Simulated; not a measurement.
MnAu2 under changes of volume

One of the cells (16.196 Å³/atom); the others are scaled copies at fixed shape and fractional positions:

```
Au Mn
1.0
    -1.68150    1.68150    4.29600
     1.68150   -1.68150    4.29600
     1.68150    1.68150   -4.29600
Au Mn
2 1
Cartesian
  0.0000 0.0000 5.5848
  0.0000 0.0000 3.0072
  0.0000 0.0000 0.0000
```

| Quantity | Value |
| --- | --- |
| Program | unnamed code |
| Functional | r2SCAN |
| Potentials or basis | all-electron LAPW, scalar-relativistic |
| Cutoff | 299 eV (chosen from the basis error) |
| Basis error allowed | 0.002 eV/atom |
| k mesh | 11 × 11 × 11 |
| Occupations | fermi-dirac, width 0.05 eV |
| Spin | collinear spin, ferromagnetic start |
| Starting moments | [0.0, 0.0, 4.0] μB |

```csv
volume (Å³/atom),energy over the lowest point (meV/atom),pressure (GPa),moment (μB per cell),largest force (eV/Å)
15.224,102.36,20.1,4.11,2.714
15.548,66.47,15.5,4.13,2.483
15.872,39.36,11.4,4.15,2.266
16.196,?,?,?,?
16.520,7.52,4.6,4.19,1.877
16.843,1.10,1.9,4.22,1.704
17.167,0.00,-0.6,4.24,1.543
```

Task: What does the run at 16.196 Å³/atom give?

Result: Energy over the lowest point 20.00 meV/atom; pressure 7.8 GPa; moment 4.17 μB per cell; largest force 2.064 eV/Å.

Worked out: A Birch-Murnaghan fit of order 3 (a polynomial in V^(-2/3)) to the other rows has its minimum at 17.08 Å³/atom with B0 = V·E''(V) = 128 GPa and B' = 5.5 at fixed shape and positions, which overstates the stiffness. It gives 20.01 meV/atom at 16.196 Å³/atom, against the run's 20.00, and -dE/dV = 7.8 GPa, against 7.8. A straight line through the other rows of the moment, of slope 0.0673 μB per Å³/atom, gives 4.17 μB, against the run's 4.17.

Energies are extrapolated to zero smearing.

Caveats: forces of over 1 eV/Å show positions far from the minimum, so gaps and moduli don't describe the material at rest.

Cost: 7 timed runs behind this (r2SCAN single point; inputs of 3 atoms) needed 70 to 93 s of wall time each (median 79 s), on 4 threads of Arm Neoverse V2. Launch command: `dft run input.yaml --threads 4 --pin off --max-ram 12288MiB --backend cpu --events-out ev --progress --plain --runs-dir out`. The hosts were shared, and the program was a development build.
